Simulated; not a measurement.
**LiMgBN₂: what changed settings do**

All trials start from this input:

```yaml
crystal:
  lattice:
    - [-1.909656, 1.909656, 4.443522]
    - [1.909656, -1.909656, 4.443522]
    - [1.909656, 1.909656, -4.443522]
  atoms:
    - { symbol: Li, position: [0.25, 0.75, 0.5] }
    - { symbol: Mg, position: [0.75, 0.25, 0.5] }
    - { symbol: B, position: [0.5, 0.5, 0.0] }
    - { symbol: "N", position: [0.6512635, 0.6512635, 0.0] }
    - { symbol: "N", position: [0.3487365, 0.3487365, 0.0] }
basis:
  ecutwfc: 420
kpoints:
  mp_grid: { grid: [6, 6, 6] }
hamiltonian:
  xc: pbe
scf:
  occupations: { method: gaussian, width: 0.1 }
output:
  forces: true
  stress: true
  eigenvalues: true
```

Command:

```bash
dft run input.yaml --threads 1 --pin off --max-ram 1331MiB --backend cpu --events-out ev --progress --plain --runs-dir out
```

The run converges in 6 SCF iterations on 30 irreducible k-points: pressure -0.29 GPa, largest force 0.059 eV/Å, gap on the sampled k-points 2.60 eV.

Settings here are deliberately varied, not converged. Each trial's input is given as a difference from the reference's; energies are extrapolated to zero smearing where there is one, and pressure is positive in compression.

Problem. Trial 1:

```diff
 basis:
+  ecutrho_ratio: -4
 scf:
-  occupations: { method: gaussian, width: 0.1 }
+  occupations: { method: fixed }
+  max_iter: 72
```

How does this run end?

Solution. The program refuses the input:

```text
Error: YAML parse error: error: line 14 column 18: invalid u32
```

Next try, with these keys changed back:

```diff
 basis:
-  ecutrho_ratio: -4
```

The run converges in 6 SCF iterations on 30 irreducible k-points: the reference's energy to 0.01 meV per atom, pressure -0.29 GPa, largest force 0.059 eV/Å, gap on the sampled k-points 2.60 eV.

Problem. Trial 2:

```diff
 hamiltonian:
-  xc: pbe
+  xc: pbesol
 scf:
+  lower_state_search: "off"
```

What happens?

Solution. The run converges in 6 SCF iterations on 30 irreducible k-points: pressure -1.83 GPa, largest force 0.115 eV/Å, gap on the sampled k-points 2.47 eV.

Problem. Trial 3:

```diff
 basis:
+  ecutrho_ratio: 12
```

What happens?

Solution. The run converges in 6 SCF iterations on 30 irreducible k-points: the reference's energy to 0.01 meV per atom, pressure -0.29 GPa, largest force 0.059 eV/Å, gap on the sampled k-points 2.60 eV.

Problem. Trial 4:

```diff
 kpoints:
-  mp_grid: { grid: [6, 6, 6] }
+  mp_grid: { grid: [6, 1, 2] }
```

What happens?

Solution. The run converges in 7 SCF iterations on 8 irreducible k-points: energy 26.3 meV per atom below the reference, pressure -0.87 GPa, largest force 0.210 eV/Å, gap on the sampled k-points 3.07 eV. It warns that the mesh lowers the symmetry.

Problem. Trial 5:

```diff
 kpoints:
-  mp_grid: { grid: [6, 6, 6] }
+  mp_grid: { kspacing: 0.63 }
 scf:
-  occupations: { method: gaussian, width: 0.1 }
+  occupations: { method: fixed }
+  max_iter: 1
```

What does the program give?

Solution. The run stops unconverged after 1 SCF iterations:

```text
Error: did not converge after 1 iterations: dr2 = 2.77e-3 (threshold 1.00e-7), under the density mixer `msr1`, which `scf.mixing.algorithm: auto` chose by the deck's other keys (type `scf.mixing.algorithm: msr1` to keep it); at k-index 12, counted from 0 in this SCF's own list of k-points …
```

Next try, with these keys changed back:

```diff
 scf:
-  max_iter: 1
+  max_iter: 70
```

The run converges in 6 SCF iterations on 13 irreducible k-points: energy 0.17 meV per atom above the reference, pressure -0.29 GPa, largest force 0.058 eV/Å, gap on the sampled k-points 2.60 eV.

Problem. Trial 6:

```diff
 basis:
-  ecutwfc: 420
+  ecutwfc: "13 Ha"
 kpoints:
-  mp_grid: { grid: [6, 6, 6] }
+  mp_grid: { grid: [-2, 2, 2] }
 hamiltonian:
+  hubbard: { sites: [{ species: "N", l: p, u_eff: 3.2 }] }
 scf:
+  max_iter: 55
```

What happens?

Solution. The program refuses the input:

```text
Error: YAML parse error: error: line 15 column 21: invalid u32
```

Next try, with these keys changed back:

```diff
 kpoints:
-  mp_grid: { grid: [-2, 2, 2] }
+  mp_grid: { grid: [6, 6, 6] }
```

The run converges in 8 SCF iterations on 30 irreducible k-points: pressure -1.95 GPa, largest force 0.354 eV/Å, gap on the sampled k-points 3.27 eV. It warns that the cutoff lies under the recommended one, 420 eV for these potentials. Under a U the state reached may not be the lowest.

Problem. Trial 7:

```diff
 kpoints:
-  mp_grid: { grid: [6, 6, 6] }
+  mp_grid: { grid: [2, 2, 2], shift: [0.5, 0.5, 0] }
 scf:
+  max_iter: 40
```

How does this run end?

Solution. The run converges in 6 SCF iterations on 3 irreducible k-points: energy 21.2 meV per atom below the reference, pressure -0.38 GPa, largest force 0.054 eV/Å, gap on the sampled k-points 4.73 eV. It warns that the mesh lowers the symmetry.

Problem. Trial 8:

```diff
 kpoints:
-  mp_grid: { grid: [6, 6, 6] }
+  mp_grid: { grid: [1, 3, 2] }
```

What does the program give?

Solution. The run converges in 7 SCF iterations on 4 irreducible k-points: energy 25.2 meV per atom below the reference, pressure -0.87 GPa, largest force 0.205 eV/Å, gap on the sampled k-points 3.07 eV. It warns that the mesh lowers the symmetry.

Problem. Trial 9:

```diff
 kpoints:
+  band_path: { path: [[0, 0, 0], [0.5, 0, 0], [0.5, 0.5, 0.5]], npoints: 4 }
 scf:
-  occupations: { method: gaussian, width: 0.1 }
+  occupations: { method: fermi_dirac, width: "0.02 Ry" }
```

How does this run end?

Solution. The run converges in 6 SCF iterations on 30 irreducible k-points: energy 0.27 meV per atom above the reference, pressure -0.29 GPa, largest force 0.059 eV/Å.

Problem. Trial 10:

```diff
 basis:
+  xc_grid: 3
 kpoints:
-  mp_grid: { grid: [6, 6, 6] }
+  mp_grid: { kspacing: 1.0 }
 hamiltonian:
+  hubbard: { sites: [{ species: "N", l: p, u_eff: 2.7 }] }
 scf:
-  occupations: { method: gaussian, width: 0.1 }
+  occupations: { method: tetrahedron }
+  n_extra_bands: 5
+  mixing: { ndim: 2 }
+  initial_density: { chi_scale: 0, normalization: atom }
+  max_iter: 55
```

What does the program give?

Solution. The run converges in 15 SCF iterations on 6 irreducible k-points: pressure -1.74 GPa, largest force 0.311 eV/Å, gap on the sampled k-points 3.44 eV. It warns that the printed bands weren't solved further after the SCF; that forces and stress under tetrahedra may miss the energy's slope.

Problem. Trial 11 (strained):

```diff
 crystal:
   lattice:
-    - [-1.909656, 1.909656, 4.443522]
-    - [1.909656, -1.909656, 4.443522]
-    - [1.909656, 1.909656, -4.443522]
+    - [-1.9297357009, 1.8609634457, 4.4648591361]
+    - [1.8909741832, -1.9152072616, 4.4715128363]
+    - [1.9240202898, 1.9094918504, -4.4881710558]
 basis:
+  precision: f64
 kpoints:
-  mp_grid: { grid: [6, 6, 6] }
+  mp_grid: { grid: [4, 4, 4] }
 scf:
-  occupations: { method: gaussian, width: 0.1 }
+  occupations: { method: fermi_dirac, width: "600 K" }
```

How does this run end?

Solution. The run converges in 7 SCF iterations on 36 irreducible k-points: energy 1.55 meV per atom above the reference, pressure -0.42 GPa, largest force 0.437 eV/Å, gap on the sampled k-points 2.63 eV.

Problem. Trial 12:

```diff
 basis:
-  ecutwfc: 420
+  ecutwfc: 0
 kpoints:
-  mp_grid: { grid: [6, 6, 6] }
+  mp_grid: { grid: [4, 4, 4] }
 scf:
+  lower_state_search: "off"
+  mixing: { preconditioner: none }
+  initial_density: { chi_scale: 0, normalization: atom }
+  max_iter: 85
 output:
+  polarization: {}
```

What does the program give?

Solution. The program refuses the input:

```text
Error: output.polarization with scf.occupations: <smearing|tetrahedron|explicit> — the Berry phase is that of a manifold of filled bands, the same in number at every k-point — a smearing, tetrahedron or explicit fill defines no such manifold; use scf.occupations.method: fixed on an insulating deck
```

Next try, with these keys changed back:

```diff
 kpoints:
-  mp_grid: { grid: [4, 4, 4] }
+  mp_grid: { grid: [6, 6, 6] }
```

The message stays the same; the change is kept.

Next try, with these keys changed back:

```diff
 output:
-  polarization: {}
```

The program refuses the input:

```text
Error: invalid value for `basis.ecutwfc`: must be finite and > 0; got 0 eV
```

Next try, with these keys changed back:

```diff
 basis:
-  ecutwfc: 0
+  ecutwfc: 420
```

The run converges in 8 SCF iterations on 30 irreducible k-points: the reference's energy to 0.01 meV per atom, pressure -0.30 GPa, largest force 0.058 eV/Å, gap on the sampled k-points 2.60 eV.